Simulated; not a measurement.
Runs of the program on ZrO2. Symmetry: P2_1/c, No. 14, monoclinic system. Conventional cell: a = 5.149 Å, b = 5.202 Å, c = 5.323 Å, α = 90.00°, β = 99.16°, γ = 90.00°. Zr (site symmetry 1) has 7 O at 2.05 to 2.27 Å as nearest neighbours. O (site symmetry 1) is surrounded by 3 Zr at 2.05 to 2.16 Å. O (site symmetry 1) has 4 Zr at 2.15 to 2.27 Å as nearest neighbours.

```csv
task,level,cell,smearing,points for each segment of the path,gap on the mesh (eV),pressure (GPa),relaxed volume (Å³/atom),largest force (eV/Å)
relaxation of cell and atoms,RPBE,relaxed,fermi-dirac 0.05 eV,-,3.73,0.0,12.29,-
relaxation of cell and atoms,PBE+D3(BJ),relaxed,fermi-dirac 0.05 eV,-,3.67,0.0,11.78,-
relaxation of cell and atoms,BLYP+D3(BJ),relaxed,fermi-dirac 0.05 eV,-,(a),0.0,11.87,-
relaxation of cell and atoms,BLYP,relaxed,fermi-dirac 0.05 eV,-,3.69,0.0,(c),0.01
single point,PBE,as given,gaussian 0.014 eV,-,3.69,4.9,-,0.14
band structure,BLYP,as given,fermi-dirac 0.05 eV,10,3.74,(b),-,0.16
single point,PBE,as given,gaussian 0.011 eV,-,3.69,4.9,-,0.14
relaxation of cell and atoms,PBE,relaxed,fermi-dirac 0.05 eV,-,3.67,0.0,12.02,-
```

Alike in all rows: potentials or basis built-in PAW; no spin polarisation; k mesh 5 × 5 × 5; cutoff (eV) 420.

**Question.** Estimate the missing entries.

**Answer.** (a) 3.70; (b) 11.3; (c) 12.38.

Caveats: odd divisions of the mesh miss points on the zone boundary, where band edges often lie, so the gap on the mesh can be too wide (some runs); the plane-wave basis is chosen anew once the cell has moved, so the energies of steps on either side of that aren't comparable (some runs); the PAW data sets come from PBE, with cores solved anew for the run's functional, which leaves a small shift of forces and pressure (some runs).

A k mesh can miss the band edges, and the runs leave out spin-orbit coupling on Zr.

Wall times with 12 atoms in the input: PBE single point (2 runs), 7 to 10 s each; BLYP band structure, 23 s; PBE cell relaxation, 57 s; BLYP cell relaxation, 68 s; PBE+D3(BJ) cell relaxation, 70 s; RPBE cell relaxation, 77 s; BLYP+D3(BJ) cell relaxation, 2.7 min. They ran on 4 threads of Intel Xeon at 2.5 GHz (Skylake/Cascade Lake) or Intel Xeon at 2.7 GHz. Launch command: `dft run input.yaml --threads 4 --pin off --max-ram 11264MiB --backend cpu --events-out ev --progress --plain --runs-dir out`. This isn't a like-for-like benchmark. The hosts were shared, and the program was a development build.
